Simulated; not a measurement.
# A series in volume scale on ScAg

Results calculated with an electronic-structure code, not measured. Periodic Kohn-Sham DFT of a crystal at fixed atoms, scaled to volume_scale times the given cell; pressure positive in compression, energy less spherical unpolarised free atoms, largest_vzz the field gradient of largest size among the nuclei.

The cell before it is scaled or strained (space group Pm-3m, No. 221):
```
ScAg
1.0
      3.4120     0.0000     0.0000
      0.0000     3.4120     0.0000
      0.0000     0.0000     3.4120
Sc Ag
1 1
Direct
  0.50000 0.50000 0.50000
  0.00000 0.00000 0.00000
```

Settings of every row: method all-electron PAW; functional PBEsol; relativity scalar; k mesh 10x10x10; filling fermi-dirac; smearing width 0.05 eV; nucleus gaussian.

Atom start moment: 0 on all atoms.

```csv
row,volume scale,V (Å³/atom),pressure (GPa)
1,0.94,18.669,3.682
2,0.96,19.066,1.511
3,0.98,19.464,-0.431
4,0.99,19.662,-1.323
5,1,19.861,?
6,1.01,20.059,-2.962
7,1.02,20.258,-3.714
8,1.04,20.655,-5.094
9,1.06,21.052,-6.324
```

Question: what pressure should row 5 give?

Worked fit of pressure. Take u = (V_r/V)^(2/3) − 1 with V_r = 19.861 Å³ an atom, which is twice the finite (Eulerian) strain; such expansions in the strain, on which the Birch-Murnaghan equation of state is built, carry the rest volume and the bulk modulus. The shown rows have u = 0.04213, 0.02761, 0.01355, 0.00674, -0.00659, -0.01311, -0.02579, -0.03808. Least squares give pressure = −2.1667 + 122.881 × u + 368.82 × u² + 227 × u³ GPa; a parabola predicts inner rows, each left out in turn, worse (root mean square 0.0041 against 0.0021 GPa). The rows lie off it by 0.000, -0.001, 0.002, -0.001, -0.001, 0.001, 0.000, 0.000. The pressure vanishes at u = 0.0168, or V = 19.37 Å³ an atom, and there the bulk modulus at fixed shape and fractions is B = −V dP/dV = (2/3)(1 + u) dP/du = 91.8 GPa. The withheld row has u = 0, so the fit gives −2.1667 + 122.881 × (0) + 368.82 × (0)² + 227 × (0)³ = -2.167 GPa.

The calculation gave -2.166 GPa. The fit lies 0.001 GPa (0.01 % of the column's range) below it, one unit of the last digit.

Run times: 9 timed runs behind this (inputs of 2 atoms) took 8.1 to 9.5 s of wall time each (median 8.4 s), on one thread of Arm Neoverse V1 or Intel Xeon 6975P-C (Granite Rapids). Launch command: `dft run input.yaml --threads 1 --pin off --max-ram 3072MiB --backend cpu --events-out ev --progress --plain --runs-dir out`. The hosts were shared with other jobs. The program was a development build.
